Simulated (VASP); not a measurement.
# Find the fault: CdTe, phonon dispersion from a supercell

CdTe, F-43m (no. 216), 2 atoms in the cell. PBE, phonon dispersion from a supercell; PAW potentials Te, Cd (PBE set).

The run ends normally, but its results are wrong: vibrational free energy at 300 K -0.0135 in place of -0.0753 eV/atom; frequencies at the zone-boundary points of the path off by up to 82 % of the largest value.

The input:

INCAR.step1:
```
ALGO = Normal
EDIFF = 1E-8
ENCUT = 360
GGA = PE
ISMEAR = 0
KPAR = 8
LASPH = True
LCHARG = False
LEPSILON = True
LREAL = False
LWAVE = False
NELM = 120
PREC = Accurate
SIGMA = 0.02
```

INCAR.step2:
```
ALGO = Normal
EDIFF = 0.01
ENCUT = 360
GGA = PE
IBRION = 6
ISIF = 2
ISMEAR = 0
KPAR = 2
LASPH = True
LCHARG = False
LPHON_DISPERSION = True
LPHON_POLAR = True
LREAL = False
LWAVE = False
NELM = 120
NFREE = 2
NSW = 1
PHON_BORN_CHARGES = -2.3486 0.0000 0.0000 0.0000 -2.3486 0.0000 0.0000 0.0000 -2.3486 2.3486 0.0000 0.0000 0.0000 2.3486 0.0000 0.0000 0.0000 2.3486
PHON_DIELECTRIC = 10.8213 0.0000 0.0000 0.0000 10.8213 0.0000 0.0000 0.0000 10.8213
PHON_NWRITE = -2
POTIM = 0.002
PREC = Accurate
SIGMA = 0.02
```

INCAR.step3, as INCAR.step2 but for:
```
+ CHECKPOINT_FD = CONTINUE
+ PHON_DOS = 1
```

KPOINTS.step1:
```
k-points
0
Gamma
  10 10 10
```

KPOINTS.step2:
```
Automatic mesh
0
Gamma
  3 3 3
  0 0 0
```

QPOINTS.step2:
```
path GXWKGLUWLK,UX
8
line-mode
reciprocal
 0.0000000000  0.0000000000  0.0000000000  G
 0.5000000000  0.0000000000  0.5000000000  X

 0.5000000000  0.0000000000  0.5000000000  X
 0.5000000000  0.2500000000  0.7500000000  W

 0.5000000000  0.2500000000  0.7500000000  W
 0.3750000000  0.3750000000  0.7500000000  K

 0.3750000000  0.3750000000  0.7500000000  K
[... 10 lines left out ...]

 0.5000000000  0.2500000000  0.7500000000  W
 0.5000000000  0.5000000000  0.5000000000  L

 0.5000000000  0.5000000000  0.5000000000  L
 0.3750000000  0.3750000000  0.7500000000  K

 0.6250000000  0.2500000000  0.6250000000  U
 0.5000000000  0.0000000000  0.5000000000  X
```

QPOINTS.step3:
```
q mesh
0
Gamma
  10 10 10
  0 0 0
```

POSCAR.step1:
```
CdTe
1.0
    0.0000000000      3.3123591542      3.3123591542
    3.3123591542      0.0000000000      3.3123591542
    3.3123591542      3.3123591542      0.0000000000
Te Cd
1 1
Direct
    0.7500000000      0.7500000000      0.7500000000
    0.0000000000      0.0000000000      0.0000000000
```

POSCAR.step2:
```
CdTe
 1.0000000000000000
     0.0000000000000000    6.6247183083443861    6.6247183083443861
     6.6247183083443861    0.0000000000000000    6.6247183083443861
     6.6247183083443861    6.6247183083443861    0.0000000000000000
 Te  Cd
   8   8
Direct
  0.3750000000000000  0.3750000000000000  0.3750000000000000
  0.3750000000000000  0.3750000000000000  0.8750000000000001
  0.3750000000000000  0.8750000000000001  0.3750000000000000
  0.3750000000000002  0.8750000000000000  0.8750000000000000
  0.8750000000000001  0.3750000000000000  0.3750000000000000
  0.8750000000000000  0.3750000000000002  0.8750000000000000
  0.8750000000000000  0.8750000000000000  0.3750000000000002
  0.8750000000000000  0.8750000000000000  0.8750000000000000
  0.0000000000000000  0.0000000000000000 -0.0000000000000000
  0.0000000000000000  0.0000000000000000  0.4999999999999999
  0.0000000000000000  0.4999999999999999 -0.0000000000000000
 -0.0000000000000002  0.4999999999999998  0.5000000000000002
  0.4999999999999999  0.0000000000000000 -0.0000000000000000
  0.4999999999999998 -0.0000000000000002  0.5000000000000002
  0.4999999999999999  0.4999999999999999 -0.0000000000000000
  0.4999999999999999  0.4999999999999999  0.4999999999999999
```

Commands (each step's output is kept before the next begins):
```
cat potpaw_PBE.64/Te/POTCAR potpaw_PBE.64/Cd/POTCAR > POTCAR
cp INCAR.step1 INCAR
cp KPOINTS.step1 KPOINTS
cp POSCAR.step1 POSCAR
mpirun -np 8 vasp_std > vasp.out
rm WAVECAR CHG
cp INCAR.step2 INCAR
cp KPOINTS.step2 KPOINTS
cp POSCAR.step2 POSCAR
cp QPOINTS.step2 QPOINTS
mpirun -np 8 vasp_std > vasp.out
cp INCAR.step3 INCAR
cp QPOINTS.step3 QPOINTS
mpirun -np 8 vasp_std > vasp.out
```

## Answer

Cause: forces noisier than the displacement.

Changes that mend it:
```
(steps 2 and 3)
- EDIFF = 0.01
- POTIM = 0.002
+ EDIFF = 1e-07
+ POTIM = 0.015
```

The working inputs serve as the yardstick here. Their own meshes and cutoffs needn't be converged.

Cost: 3 timed runs behind this took 2.5 min to 2.7 h of wall time each, on 8 MPI ranks of AMD EPYC 7R13 (Zen 3). Of these: PBE relaxation, 2.7 h. The hosts were shared with other jobs, which can slow a run.
